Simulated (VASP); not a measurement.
Input of a VASP 6.6.1 run:

Contents of INCAR:

```
PREC = Accurate
ENCUT = 520
EDIFF = 1E-6
ISMEAR = 1
SIGMA = 0.1
LREAL = False
LASPH = True
NELM = 80
ALGO = Normal
ISIF = 2
LWAVE = False
LCHARG = False
LMAXMIX = 4
NBANDS = 77
ICORELEVEL = 1
LUSENCCL = False
```

KPOINTS

```
Automatic mesh
0
Gamma
  8 8 6
```

File POSCAR:

```
Sn4Pt                                   
1.0
    3.1837144664     -5.6811059045      0.0000000000
    3.1837144664      5.6811059045      0.0000000000
    0.0000000000      0.0000000000      6.3457208224
  Sn              Pt            
     8     2
Direct
     0.2068725515873848    0.4603552678407239    0.1665041341881669
     0.5396447321592761    0.7931274484126153    0.8334958658118331
     0.7068725515873847    0.9603552678407239    0.3334958658118332
     0.0396447321592760    0.2931274484126153    0.6665041341881669
     0.2931274484126153    0.0396447321592760    0.3334958658118332
     0.9603552678407239    0.7068725515873847    0.6665041341881669
     0.7931274484126153    0.5396447321592761    0.1665041341881669
     0.4603552678407239    0.2068725515873848    0.8334958658118331
     0.0000000000000000    1.0000000000000000    0.0000000000000000
     0.5000000000000000    0.5000000000000000    0.5000000000000000
```

KPOINTS_OPT

```
explicit points
188
Reciprocal
 0.0000000000  0.0000000000  0.0000000000 1
 0.0235500299  0.0235500299  0.0000000000 1
 0.0471000599  0.0471000599  0.0000000000 1
 0.0706500898  0.0706500898  0.0000000000 1
 0.0942001197  0.0942001197  0.0000000000 1
 0.1177501496  0.1177501496  0.0000000000 1
[... 180 lines left out ...]
 0.3297004190  0.3297004190  0.0000000000 1
-0.3297004190  0.6702995810  0.0000000000 1
```

Potentials or basis: VASP PAW LDA potentials, release 64 (Sn_d, Pt).

Command:

```console
$ cat potpaw_LDA.64/Sn_d/POTCAR potpaw_LDA.64/Pt/POTCAR > POTCAR
$ mpirun -np 1 vasp_std > vasp.out
```

(1) What does it give for the pressure?

(2) Predict the band gap along the path.

Answers

(1) -0.1 GPa.

(2) none (metal or under the smearing width).

Caveat: spin-orbit coupling is left out, which moves the levels of the heavy elements.

Time and hardware: the LDA band structure behind this (10 atoms in its input) needed 47 min of wall time on one NVIDIA H100 GPU, with one MPI rank of AMD EPYC 7R13 (Zen 3). The host and GPU were shared with other jobs.
